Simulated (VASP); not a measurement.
Crystal: TiSi.

```xyz
2
Lattice="3.7989 0.0000 0.0000 0.0000 1.8067 2.1395 0.0000 -1.8067 2.1395" Properties=species:S:1:pos:R:3 pbc="T T T"
Ti    0.0000    0.0000    0.1919
Si    1.8995    0.0000    2.3819
```

The cell comes from a database or a generator and needn't be the stable form of this composition.

Base run:

| Property | Result |
| --- | --- |
| Program | VASP 6.6.1 |
| Functional | r2SCAN |
| Potentials or basis | VASP PAW PBE potentials, release 64 (Ti_sv, Si) |
| Cutoff | 520 eV |
| k mesh | 7 × 10 × 10 |
| Occupations | fermi-dirac, width 0.05 eV |
| Spin | no spin polarisation |

Its results: pressure -1.6 GPa; largest force 0.048 eV/Å.

Problem. The run is repeated on the same cell with these changes: functional from r2SCAN to SCAN. What comes out?

Solution. Pressure -1.2 GPa; largest force 0.045 eV/Å.

Caveats: the PAW data sets were made with another functional, which shifts forces and pressure a little.

Wall times with 2 atoms in the input: r2SCAN band structure, 4.3 min; SCAN band structure, 5.3 min. They ran on one MPI rank of Intel Xeon Platinum 8375C (Ice Lake). Launch command: `mpirun -np 1 vasp_std > vasp.out`. This isn't a like-for-like benchmark. The hosts were shared with other jobs.
